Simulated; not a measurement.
# 4,4'-bipyridine, between Au (111) faces with adatoms: one junction on several settings, part 4 of 5

Aim: how far do functional, k-mesh, electrode thickness and cutoff move the conductance, and what does each cost?

The experiment to be reproduced. Break junctions of 4,4'-bipyridine on gold show two conductance states, at 1.6 × 10⁻⁴ and 6 × 10⁻⁴ G0 (Quek et al., Nat. Nanotechnol. (2009), arXiv:0901.1139).

DFT PBE, plane waves, PAW; relaxation of a junction, electrodes held but for their tips (the session's first sound run).

So far, conductance of the junction (G₀): step 3 (transmission between the leads, setting PBE, 4x4, 420 eV …) 0.0171; step 11 (k-mesh 2×2×1) 0.0165; step 13 (k-mesh 6×6×1) 0.0162; step 15 (cutoff 280 eV) 0.0411; step 16 (cutoff 340 eV) 0.0199.

**18. Relaxation of the scattering region, 94 atoms**

This step: DFT PBE, plane waves, PAW; relaxation of a junction, electrodes held but for their tips.

System of this step: 4,4'-bipyridine, between Au (111) faces with adatoms. The cell holds 94 atoms: 74 Au, 2 N, 10 C and 8 H. Cell: a = 8.825 Å, b = 8.825 Å, c = 32.818 Å, α = 90.0°, β = 90.0°, γ = 60.0°. Electrodes: Au (111) 3x3 face with an adatom; the apex atoms were set 11.538 Å apart; the free molecule is c1cc(-c2ccncc2)ccn1. Regions: lower lead, 37 atoms (37 Au); bridge, 20 atoms (2 N, 10 C and 8 H); upper lead, 37 atoms (37 Au). The structure is stacked along c, and the current runs across the ab planes.

The bridge and the electrodes' tips relax, while 72 atoms stay at the lead's spacing, so that the ends still repeat as a lead.

input.yaml reads:

```yaml
crystal:
  lattice:
    - [8.8246926292, 0.0, 0.0]
    - [4.4123463146, 7.6424079975, 0.0]
    - [0.0, 0.0, 32.8176030935]
  atoms:
    - { symbol: Au, position: [0.722222222, 0.722222222, 0.0] }
    - { symbol: Au, position: [0.722222222, 0.055555556, 0.0] }
    - { symbol: Au, position: [0.722222222, 0.388888889, 0.0] }
    - { symbol: Au, position: [0.055555556, 0.722222222, 0.0] }
    - { symbol: Au, position: [0.055555556, 0.055555556, 0.0] }
    - { symbol: Au, position: [0.055555556, 0.388888889, 0.0] }
    - { symbol: Au, position: [0.388888889, 0.722222222, 0.0] }
    - { symbol: Au, position: [0.388888889, 0.055555556, 0.0] }
    - { symbol: Au, position: [0.388888889, 0.388888889, 0.0] }
    - { symbol: Au, position: [0.833333333, 0.833333333, 0.073185635] }
    - { symbol: Au, position: [0.833333333, 0.166666667, 0.073185635] }
    - { symbol: Au, position: [0.833333333, 0.5, 0.073185635] }
    - { symbol: Au, position: [0.166666667, 0.833333333, 0.073185635] }
    - { symbol: Au, position: [0.166666667, 0.166666667, 0.073185635] }
    - { symbol: Au, position: [0.166666667, 0.5, 0.073185635] }
    - { symbol: Au, position: [0.5, 0.833333333, 0.073185635] }
    - { symbol: Au, position: [0.5, 0.166666667, 0.073185635] }
    - { symbol: Au, position: [0.5, 0.5, 0.073185635] }
    - { symbol: Au, position: [0.944444444, 0.944444444, 0.14637127] }
    - { symbol: Au, position: [0.944444444, 0.277777778, 0.14637127] }
    - { symbol: Au, position: [0.944444444, 0.611111111, 0.14637127] }
    - { symbol: Au, position: [0.277777778, 0.944444444, 0.14637127] }
    - { symbol: Au, position: [0.277777778, 0.277777778, 0.14637127] }
    - { symbol: Au, position: [0.277777778, 0.611111111, 0.14637127] }
    - { symbol: Au, position: [0.611111111, 0.944444444, 0.14637127] }
    - { symbol: Au, position: [0.611111111, 0.277777778, 0.14637127] }
    - { symbol: Au, position: [0.611111111, 0.611111111, 0.14637127] }
    - { symbol: Au, position: [0.055555556, 0.055555556, 0.219556905] }
    - { symbol: Au, position: [0.055555556, 0.388888889, 0.219556905] }
    - { symbol: Au, position: [0.055555556, 0.722222222, 0.219556905] }
[... 7 lines left out ...]
    - { symbol: "N", position: [0.500000661, 0.499997952, 0.355110763] }
    - { symbol: C, position: [0.350070824, 0.56862764, 0.376711769] }
    - { symbol: C, position: [0.343456455, 0.571436543, 0.418929633] }
    - { symbol: C, position: [0.500001497, 0.499995894, 0.441003037] }
    - { symbol: C, position: [0.656546092, 0.428555989, 0.418929472] }
    - { symbol: C, position: [0.649930785, 0.431367015, 0.376711614] }
    - { symbol: C, position: [0.500001848, 0.499995996, 0.48581133] }
    - { symbol: C, position: [0.585106346, 0.571436611, 0.507884703] }
    - { symbol: C, position: [0.581300989, 0.568627721, 0.550102567] }
    - { symbol: "N", position: [0.500001045, 0.499997989, 0.571703602] }
    - { symbol: C, position: [0.418701791, 0.431366989, 0.550102785] }
    - { symbol: C, position: [0.414897217, 0.428556084, 0.507884927] }
    - { symbol: H, position: [0.231054721, 0.62353869, 0.358655431] }
    - { symbol: H, position: [0.21757933, 0.630255364, 0.434198367] }
    - { symbol: H, position: [0.782423514, 0.36973672, 0.434198033] }
    - { symbol: H, position: [0.768946576, 0.376457217, 0.358655125] }
    - { symbol: H, position: [0.652164829, 0.630255221, 0.492615992] }
    - { symbol: H, position: [0.645406145, 0.623538714, 0.568158886] }
    - { symbol: H, position: [0.354596138, 0.376457025, 0.568159329] }
    - { symbol: H, position: [0.347839007, 0.369736769, 0.4926164] }
[... 29 lines left out ...]
    - { symbol: Au, position: [0.611111111, 0.944444444, 0.926814365] }
    - { symbol: Au, position: [0.611111111, 0.277777778, 0.926814365] }
    - { symbol: Au, position: [0.944444444, 0.611111111, 0.926814365] }
    - { symbol: Au, position: [0.944444444, 0.944444444, 0.926814365] }
    - { symbol: Au, position: [0.944444444, 0.277777778, 0.926814365] }
    - { symbol: Au, position: [0.277777778, 0.611111111, 0.926814365] }
    - { symbol: Au, position: [0.277777778, 0.944444444, 0.926814365] }
    - { symbol: Au, position: [0.277777778, 0.277777778, 0.926814365] }
kpoints:
  mp_grid: { grid: [2, 2, 1] }
scf:
  occupations: { method: fermi_dirac, width: 0.1 }
hamiltonian:
  xc: pbe
relax:
  constraints:
    - { sites: [0, 1, 2, 3, 4, 5, 6, 7, 8, 9, 10, 11, 12, 13, 14, 15, 16, 17, 18, 19, 20, 21, 22, 23, 24, 25, 26, 27, 28, 29, 30, 31, 32, 33, 34, 35, 58, 59, 60, 61, 62, 63, 64, 65, 66, 67, 68, 69, 70, 71, 72, 73, 74, 75, 76, 77, 78, 79, 80, 81, 82, 83, 84, 85, 86, 87, 88, 89, 90, 91, 92, 93] }
  f_tol: 0.05
  max_steps: 35
```

Launch:

```sh
dft run input.yaml --threads 16 --pin off --max-ram 61440MiB --backend cuda --events-out ev --progress --plain --runs-dir out --max-vram 78GiB
```

Numbers of over 12 decimals in the logs are rounded to 6 here.

The log of the run:

```text
[...]
SCF 1 converged in 14 iterations: F = -976445.701308 eV  dr2 = 7.92e-6
[...]
SCF 2 converged in 5 iterations: F = -976445.755796 eV  dr2 = 7.65e-6
[...]
SCF 3 converged in 6 iterations: F = -976445.788195 eV  dr2 = 2.74e-6
[...]
SCF 4 converged in 7 iterations: F = -976445.809763 eV  dr2 = 1.50e-6
[...]
SCF 5 converged in 5 iterations: F = -976445.819428 eV  dr2 = 1.24e-6
[...]
- { symbol: Au, position: [0.499910, 0.497426, 0.639784] }
    - { symbol: Au, position: [0.277777778, 0.277778, 0.707257] }
    - { symbol: Au, position: [0.277777778, 0.611111, 0.707257] }
    - { symbol: Au, position: [0.277777778, 0.944444444, 0.707257] }
    - { symbol: Au, position: [0.611111111, 0.277778, 0.707257] }
[...]
- { symbol: Au, position: [0.944444, 0.277778, 0.926814] }
    - { symbol: Au, position: [0.277777778, 0.611111, 0.926814] }
    - { symbol: Au, position: [0.277777778, 0.944444444, 0.926814] }
    - { symbol: Au, position: [0.277777778, 0.277778, 0.926814] }
[key lines of the parts left out:]
SCF converged after 8 iterations
```

Wall time 12 s (1 × NVIDIA GB200 with 16 threads of Arm Neoverse V2, shared host); peak memory 2 GiB; 35 s of CPU time.

The steps of the relaxation:

| step | energy less that of the first step (eV) | largest force component (eV/Å) |
| --- | --- | --- |
| 1 | 0.0000 | 0.3724 |
| 2 | -0.0545 | 0.2647 |
| 3 | -0.0869 | 0.1369 |
| 4 | -0.1085 | 0.1542 |
| 5 | -0.1181 | 0.1372 |
| 6 | -0.1312 | 0.0548 |
| 7 | -0.1351 | 0.0445 |

The atoms that moved most (Å):

| atom | dx | dy | dz | length |
| --- | --- | --- | --- | --- |
| H57 | -0.215 | 0.513 | 0.048 | 0.558 |
| H51 | -0.215 | -0.513 | -0.048 | 0.558 |
| H52 | 0.179 | 0.513 | -0.040 | 0.545 |
| H54 | 0.179 | -0.513 | 0.040 | 0.545 |
| H56 | -0.208 | 0.485 | 0.031 | 0.528 |
| H50 | -0.208 | -0.485 | -0.031 | 0.528 |
| H53 | 0.181 | 0.485 | -0.023 | 0.518 |
| H55 | 0.181 | -0.485 | 0.023 | 0.518 |

This step gave:

| Item | Value |
| --- | --- |
| energy at zero smearing | -976445.2035 eV |

The largest force component on a free atom ends at 0.044 eV/Å, under the limit of 0.05. The apex atoms end 11.58 Å apart, and their nearest bridge atoms lie at 2.20 Å (Au–N) and 2.20 Å (Au–N).

**19. Transmission, 94 atoms**

This step: DFT PBE, plane waves, PAW; transmission of a junction between electrodes.

Thicker electrodes, relaxed anew, test whether five layers screen the molecule from its image along the current.

input.yaml reads:

```yaml
crystal:
  lattice:
    - [8.8246926292, 0.0, 0.0]
    - [4.4123463146, 7.6424079975, 0.0]
    - [0.0, 0.0, 32.8176030935]
  atoms:
    - { symbol: Au, position: [0.722222222, 0.722222222, 1.2e-09] }
    - { symbol: Au, position: [0.722222222, 0.055555556, 1.2e-09] }
    - { symbol: Au, position: [0.722222222, 0.388888889, 1.2e-09] }
    - { symbol: Au, position: [0.055555556, 0.722222222, 1.2e-09] }
    - { symbol: Au, position: [0.0555555555, 0.055555556, 1.2e-09] }
    - { symbol: Au, position: [0.0555555555, 0.388888889, 1.2e-09] }
    - { symbol: Au, position: [0.388888889, 0.722222222, 1.2e-09] }
    - { symbol: Au, position: [0.3888888885, 0.055555556, 1.2e-09] }
    - { symbol: Au, position: [0.388888889, 0.388888889, 1.2e-09] }
    - { symbol: Au, position: [0.8333333335, 0.833333333, 0.0731856362] }
    - { symbol: Au, position: [0.833333333, 0.166666667, 0.0731856362] }
    - { symbol: Au, position: [0.833333333, 0.5, 0.0731856362] }
    - { symbol: Au, position: [0.166666667, 0.833333333, 0.0731856362] }
    - { symbol: Au, position: [0.1666666665, 0.166666667, 0.0731856362] }
    - { symbol: Au, position: [0.166666667, 0.5, 0.0731856362] }
    - { symbol: Au, position: [0.5, 0.833333333, 0.0731856362] }
    - { symbol: Au, position: [0.5, 0.166666667, 0.0731856362] }
    - { symbol: Au, position: [0.5, 0.5, 0.0731856362] }
    - { symbol: Au, position: [0.9444444445, 0.944444444, 0.1463712712] }
    - { symbol: Au, position: [0.944444444, 0.277777778, 0.1463712712] }
    - { symbol: Au, position: [0.9444444445, 0.611111111, 0.1463712712] }
    - { symbol: Au, position: [0.277777778, 0.944444444, 0.1463712712] }
    - { symbol: Au, position: [0.277777778, 0.277777778, 0.1463712712] }
    - { symbol: Au, position: [0.277777778, 0.611111111, 0.1463712712] }
    - { symbol: Au, position: [0.6111111115, 0.944444444, 0.1463712712] }
    - { symbol: Au, position: [0.611111111, 0.277777778, 0.1463712712] }
    - { symbol: Au, position: [0.611111111, 0.611111111, 0.1463712712] }
    - { symbol: Au, position: [0.0555555555, 0.055555556, 0.2195569062] }
    - { symbol: Au, position: [0.0555555555, 0.388888889, 0.2195569062] }
    - { symbol: Au, position: [0.055555556, 0.722222222, 0.2195569062] }
[... 7 lines left out ...]
    - { symbol: "N", position: [0.4984675245, 0.5002411892, 0.3540241612] }
    - { symbol: C, position: [0.3544457123, 0.5321400255, 0.375610979] }
    - { symbol: C, position: [0.3495799838, 0.5321952266, 0.4178573052] }
    - { symbol: C, position: [0.4979349971, 0.4999905237, 0.4410288692] }
    - { symbol: C, position: [0.6466163018, 0.4677383227, 0.4180012493] }
    - { symbol: C, position: [0.6422809718, 0.4680577342, 0.3757617159] }
    - { symbol: C, position: [0.4979255208, 0.5000094763, 0.4857854983] }
    - { symbol: C, position: [0.6143546244, 0.5322616773, 0.5088131182] }
    - { symbol: C, position: [0.610338706, 0.5319422658, 0.5510526515] }
    - { symbol: "N", position: [0.4987087138, 0.4997588108, 0.5727902063] }
    - { symbol: C, position: [0.3865857378, 0.4678599745, 0.5512033884] }
    - { symbol: C, position: [0.3817752104, 0.4678047734, 0.5089570622] }
    - { symbol: H, position: [0.2392348532, 0.5601107818, 0.357715207] }
    - { symbol: H, position: [0.2268358854, 0.5631018941, 0.4327283577] }
    - { symbol: H, position: [0.7691393508, 0.4368458476, 0.4329772816] }
    - { symbol: H, position: [0.7577562361, 0.4399374625, 0.357951856] }
    - { symbol: H, position: [0.7059851984, 0.5631541524, 0.4938370858] }
    - { symbol: H, position: [0.6976936986, 0.5600625375, 0.5688625114] }
    - { symbol: H, position: [0.299345635, 0.4398892182, 0.5690991605] }
    - { symbol: H, position: [0.2899377795, 0.4368981059, 0.4940860098] }
[... 29 lines left out ...]
    - { symbol: Au, position: [0.6111111115, 0.944444444, 0.9268143662] }
    - { symbol: Au, position: [0.611111111, 0.277777778, 0.9268143662] }
    - { symbol: Au, position: [0.9444444445, 0.611111111, 0.9268143662] }
    - { symbol: Au, position: [0.9444444445, 0.944444444, 0.9268143662] }
    - { symbol: Au, position: [0.944444444, 0.277777778, 0.9268143662] }
    - { symbol: Au, position: [0.277777778, 0.611111111, 0.9268143662] }
    - { symbol: Au, position: [0.277777778, 0.944444444, 0.9268143662] }
    - { symbol: Au, position: [0.277777778, 0.277777778, 0.9268143662] }
kpoints:
  mp_grid: { grid: [4, 4, 1] }
scf:
  occupations: { method: fermi_dirac, width: 0.1 }
hamiltonian:
  xc: pbe
output:
  transmission:
    leads: [[85, 0]]
    e_range: [-0.42, 0.42]
    de: 0.035
    kmesh: [4, 4]
  write_potential: true
  write_density: true
  volumetric_format: npy
```

The log of the run:

```text
[...]
Crystal: 94 atoms, lattice volume = 2213.282 Å³
Basis set: ecut = 420 eV, 43267 PW (Γ)
Bands: 879, of which v1, the nominal top of the filled ones, is band 732 counted from 1 (731 counted from 0)
Symmetry: 2 space group operations
[...]
k-points: 7 of 16 (time reversal used)
[...]
basis      : 595 plane waves across, 50 finite elements along
  points     : 10, standing for a mesh of 4 x 4
  on the GPU : 9 of these points; the CPU solved the others: they were too small for the GPU, or it had no memory for them, could not solve them or had refused or failed an earlier call
[...]
filled         : 1.3 meV over the level at which it is neutral
    channels       : 7.687500e0 a spin
[...]
junction   : crystal 0 to crystal 0, -0.50 to 29.91 Å
    transmission   : 1.550776e-2 a spin
[...]
resistance     : 4.2100e-1 Ω µm² beyond half of each lead's own
[key lines of the parts left out:]
SCF converged after 10 iterations
```

It took 5.7 min on 1 × NVIDIA GB200 with 16 threads; peak memory 12 GiB; 56 min of CPU time.

The conductance is 0.0206 G₀; the transmission at the nearest energy alone would give 0.0155 G₀, so T(E) varies within the thermal window. The conductance lies +20.5 % from that of the first transmission run. The lead's Hamiltonian steps by 22.9 meV, which the program lets pass, though it counts in the error estimate. The largest term of the program's error estimate is 90 %, from the steps of its leads' Hamiltonians or their offsets.

**20. The series together**

Times are for 1 × NVIDIA GB200 with 16 threads of Arm Neoverse V2, shared host. Results by setting:

| no. | setting | conductance at 300 K (G₀) | step of the lead's Hamiltonian (meV) | time | memory (GiB) |
| --- | --- | --- | --- | --- | --- |
| 1 | PBE, 4x4, 420 eV | 0.01712 | 36.6 | 2.4 min | 10.0 |
| 2 | LDA | 0.01599 | 33.6 | 2.6 min | 11 |
| 3 | RPBE | 0.01775 | 38.3 | 2.6 min | 9.5 |
| 4 | Gamma alone | 0.01309 | 247.5 | 12 s | 5.6 |
| 5 | mesh 2x2 | 0.01645 | 41.7 | 66 s | 6.8 |
| 6 | mesh 6x6 | 0.01621 | 46.2 | 5.2 min | 14 |
| 7 | cutoff 280 eV | 0.04113 | 36.6 | 92 s | 4.6 |
| 8 | cutoff 340 eV | 0.01985 | 36.7 | 1.7 min | 5.2 |
| 9 | three more layers | 0.02062 | 22.9 | 5.7 min | 12 |

(Part 4 of 5 ends here.)

[Logs are printed without paths, hosts, clocks, repeated set-up lines and the standing remarks that a program may print on its own settings, such as how far it seeks lower states.]

[Hosts, paths, dates, database ids (printed as entryN), source tags and the programs' standing remarks are cut or masked in the printed files.]
